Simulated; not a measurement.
## Deforming Ti2O

```
CELL_PARAMETERS angstrom
2.91940 0.00000 0.00000
-1.45970 2.52827 0.00000
0.00000 0.00000 4.71300
ATOMIC_POSITIONS crystal
Ti 0.66667 0.33333 0.27874
Ti 0.33333 0.66667 0.72126
O 0.00000 0.00000 0.00000
```

Atom numbers follow the list: Ti1, Ti2, O3.

The geometry is COD entry 1532773, unchecked; take it as a test cell.

Method: DFT, PBEsol, all-electron LAPW, scalar-relativistic.

Settings: a Γ-centred 13×13×7 k mesh, Fermi–Dirac smearing of 0.05 eV, basis error target 1 meV/atom, no spin polarisation.

The unchanged cell is at 4.44 GPa.

In a metal, stresses and small energies carry noise from the k mesh.

x, y and z are the Cartesian axes of the cell as listed; fractional coordinates follow a strain, and an engineering shear is twice the off-diagonal strain component.

One change gave: energy change +7 meV/atom; stress change (xx, yy, zz, yz, xz, xy) 1.15, -0.53, 0.31, 2.62, 3.49, 3.38 GPa, compression positive; change of the force on Ti2 (0.035, -0.010, -0.016) eV/Å. Which change was it?
A. equal xy, yz and zx engineering shear strains of +1 %
B. equal xy, yz and zx engineering shear strains of -2 %
C. equal xy, yz and zx engineering shear strains of +2 %
D. equal xy, yz and zx engineering shear strains of -1 %

B. For equal xy, yz and zx engineering shear strains of -1 %: energy change +2 meV/atom; stress change (xx, yy, zz, yz, xz, xy) 0.49, -0.34, 0.08, 1.29, 1.71, 1.66 GPa, compression positive; change of the force on Ti2 (0.019, -0.003, -0.004) eV/Å. For equal xy, yz and zx engineering shear strains of +1 %: energy change +2 meV/atom; stress change (xx, yy, zz, yz, xz, xy) -0.33, 0.48, 0.08, -1.25, -1.65, -1.62 GPa, compression positive; change of the force on Ti1 (0.020, -0.001, 0.004) eV/Å. For equal xy, yz and zx engineering shear strains of +2 %: energy change +7 meV/atom; stress change (xx, yy, zz, yz, xz, xy) -0.50, 1.10, 0.30, -2.47, -3.24, -3.20 GPa, compression positive; change of the force on Ti1 (0.040, 0.001, 0.015) eV/Å.

Cost: 5 timed runs behind this (inputs of 3 atoms) needed 59 s to 1.9 min of wall time each (median 1.9 min), on one thread of Arm Neoverse V2 or Intel Xeon Platinum 8559C (Emerald Rapids). Launch command: `dft run input.yaml --threads 1 --pin off --max-ram 4096MiB --backend cpu --events-out ev --progress --plain --runs-dir out`. The hosts were shared with other jobs. The program was a development build.
